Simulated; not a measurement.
**Hf: a prediction, then the measurements**

Theory: DFT PBE, scalar-relativistic, plane waves, PAW.

Plane waves to 420 eV, a k mesh through Γ of 18×18×8 on the computed 2-atom cell and Gaussian smearing (0.10 eV); no spin polarisation.

Relaxed structure, symmetry kept:

```
Hf
1.0
     3.20428    0.00000    0.00000
    -1.60214    2.77498    0.00000
     0.00000    0.00000    5.06860
Hf
2
Direct
  0.33333 0.66667 0.25000
  0.66667 0.33333 0.75000
```

* Space group: P6_3/mmc (No. 194)
* Volume per atom: 22.53 Å³
* Formation energy from the elements' standard states (uncorrected): -0.001 eV/atom
* Kohn–Sham band gap: none (metal)
* Density of states at the Fermi level: 1.37 states/eV per cell
* Löwdin character within 0.5 eV of the Fermi level: Hf 5d 89 %, unprojected 6 %
* Bulk modulus: 107 GPa
* Its pressure derivative: 3.5
* Bader charges (e): Hf (2 in the cell) 0.00

Spin-orbit coupling is left out, which matters for the bands of heavy elements.

**What was measured.**

“Reinvestigation of high pressure polymorphism in Hafnium metal”, 2014, arxiv:1405.0345 reports, for a bulk crystal of Hf at 300 K: lattice constant a 3.1975 Å.

Against the measured lattice constant a of Hf, 3.1975 Å (300 K; the paper above), the calculated 3.204 Å is off by +0.2 %. The calculation is for 0 K without zero-point motion.

Cost: 10 of the runs behind this (inputs of 2 atoms) took 16 to 33 s of wall time each (median 18 s), on one thread of Arm Neoverse V2 (where recorded). Of these: PBE fixed-volume relaxation (7 runs), 16 to 29 s each; PBE single point, 31 s; PBE cell relaxation, 33 s. This isn't a like-for-like benchmark. Some hosts were shared with other jobs. The program was a development build.
